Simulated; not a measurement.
## SiO2 with Ga replacing Si — gradients around a point defect

Defect: Ga replacing Si, cell charge -1, 54 atoms; a supercell of SiO2 (quartz type, P3_221) built from a measured structure from the Crystallography Open Database (COD), with the ions relaxed around the defect (PBE).

Space group C2 (No. 5); a = 8.5154, b = 14.7491, c = 10.8168 Å.

```csv
site,Wyckoff,site symmetry,x,y,z
Ga,2b,2,0.5000,0.3495,0.5000
Si2,2a,2,0.5000,0.3436,0.0000
Si3,2b,2,0.5000,0.0110,0.5000
Si4,2a,2,0.5000,0.0138,0.0000
Si5,2b,2,0.5000,0.6793,0.5000
Si6,2a,2,0.5000,0.6752,0.0000
Si7,4c,1,0.7669,0.0771,0.6631
Si8,4c,1,0.7667,0.0757,0.1651
Si9,4c,1,0.2675,0.2442,0.6688
Si10,4c,1,0.2655,0.2437,0.1697
Si11,4c,1,0.2764,0.9125,0.6669
Si12,4c,1,0.2683,0.9102,0.1682
O19,4c,1,0.8420,0.9219,0.4461
O20,4c,1,0.8651,0.9078,0.9401
O21,4c,1,0.3596,0.0759,0.4494
O22,4c,1,0.3646,0.0795,0.9445
O23,4c,1,0.3620,0.7428,0.4435
O24,4c,1,0.3647,0.7393,0.9411
O25,4c,1,0.4370,0.2775,0.6274
O26,4c,1,0.4277,0.2797,0.1081
O27,4c,1,0.4476,0.9490,0.6181
O28,4c,1,0.4299,0.9492,0.1084
O29,4c,1,0.4328,0.6150,0.6107
O30,4c,1,0.4330,0.6095,0.1083
O31,4c,1,0.6961,0.8094,0.7791
O32,4c,1,0.7012,0.8098,0.2786
O33,4c,1,0.2174,0.9727,0.7859
O34,4c,1,0.2065,0.9770,0.2775
O35,4c,1,0.7038,0.1433,0.7736
O36,4c,1,0.7154,0.1413,0.2771
```

One atom of each set is listed; the run and its k-mesh use a cell of 54 atoms with edges of 8.52, 8.52, 10.82 Å.

The numbers come from a DFT calculation (PBE, plane waves and PAW (field gradients read without the response of the frozen cores, which leaves them typically 4 to 6 % off), scalar-relativistic, 420 eV cutoff, Γ-centred 3×3×2 k-points, Fermi–Dirac smearing 0.01 eV, cell charge -1).

Conventions: |V_zz| ≥ |V_yy| ≥ |V_xx|, η = (V_xx − V_yy)/V_zz, C_Q = eQV_zz/h.

Moments used: Q(69Ga) = 171.0 mb; Q(17O) = -25.58 mb. A dash for C_Q marks nuclei without such a moment.

Task: List the sites by distance from the defect with their parameters.

Result: The run is not spin-polarised.

| site | atoms alike | distance (Å) | to the next image (Å) | V_zz (10²¹ V/m²) | η | C_Q (MHz) |
| --- | --- | --- | --- | --- | --- | --- |
| Ga | 1 | 0.00 | 8.52 | -0.54 | 0.79 | -2.23 |
| O19 | 2 | 1.81 | 6.97 | 8.13 | 0.54 | -5.03 |
| O25 | 2 | 1.82 | 7.45 | 8.14 | 0.55 | -5.04 |
| Si11 | 2 | 3.11 | 6.49 | -2.26 | 0.40 | – |
| Si9 | 2 | 3.11 | 6.51 | -2.57 | 0.10 | – |
| O23 | 2 | 3.51 | 5.69 | 9.80 | 0.22 | -6.06 |
| O34 | 2 | 3.52 | 6.50 | 10.02 | 0.21 | -6.19 |
| O32 | 2 | 3.54 | 6.46 | 9.80 | 0.24 | -6.06 |
| O31 | 2 | 4.02 | 6.68 | 9.41 | 0.29 | -5.82 |
| O22 | 2 | 6.35 | 6.65 | 9.25 | 0.28 | -5.72 |
| Si4 | 1 | 7.30 | 7.30 | -0.55 | 0.28 | – |

The nearest sites are listed, then the nearest (where missing) and the farthest of each element: 11 of 30 sites, with |V_zz| up to 10.00 on the others.

In the pure host the sites of O and Si aren't cubic and carry a gradient already, which isn't given here, so their values aren't the defect's effect alone.

The impurity has 4 O at 1.81–1.82 Å.

The defect repeats with the cell of 54 atoms, so it feels its images. O22 and Si4 lie about as near to a second image as to the first, so V_zz and η there (zeros too) aren't those beside a lone defect. The relaxation keeps the site symmetry 2 of the start, so the impurity can move only along its axis; a start off the site could end lower. A uniform background compensates the cell's charge.

The relaxation (9 steps) took 100 s of wall time (6.2 min of CPU time) and 3.4 GiB at its peak, on 4 threads of AMD EPYC 9R45 (Zen 5) (x86_64; 16 cores open to the job, memory cap 8.0 GiB, no GPU), a shared host with a load of 0.3 a core.
